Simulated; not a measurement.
ZrS2: the effect of functional

Crystal: ZrS2.

```xyz
3
Lattice="3.6666 0.0000 0.0000 -1.8333 3.1754 0.0000 0.0000 0.0000 6.0005" Properties=species:S:1:pos:R:3 pbc="T T T"
Zr    0.0000    0.0000    0.0000
S     0.0000    2.1169    1.4276
S     1.8333    1.0585    4.5729
```

The cell is a database's computed one.

The cell isn't the ideal one: volume scaled by 0.98.

Alike in all runs:

```yaml
Program: an electronic-structure code
Task: single point
Potentials_or_basis: all-electron LAPW, scalar-relativistic
Cutoff: 203 eV (chosen from the basis error)
Basis_error_allowed: 0.002 eV/atom
k_mesh: 8 × 8 × 5
Occupations: fermi-dirac, width 0.05 eV
Spin: no spin polarisation
```

```csv
functional,gap on the mesh (eV),pressure (GPa),largest force (eV/Å)
LDA,0.92,-2.8,0.07
PBEsol,0.97,-0.7,0.08
r2SCAN,?,?,?
```

Problem. What does the run with functional r2SCAN give?

Solution. gap on the mesh 1.35 eV; pressure 2.0 GPa; largest force 0.23 eV/Å.

Caveats: an odd mesh through Γ misses points on the zone boundary, where band edges often lie; this functional lacks dispersion, which binds the layers, so the pressure and a relaxed spacing across them are unreliable (some runs).

Wall time of the runs with 3 atoms in the input: LDA single point, 8.2 s; PBEsol single point, 8.5 s; r2SCAN single point, 10 s. They ran on 2 threads of Arm Neoverse V1. This isn't a like-for-like benchmark. The hosts were shared, and the program was a development build.
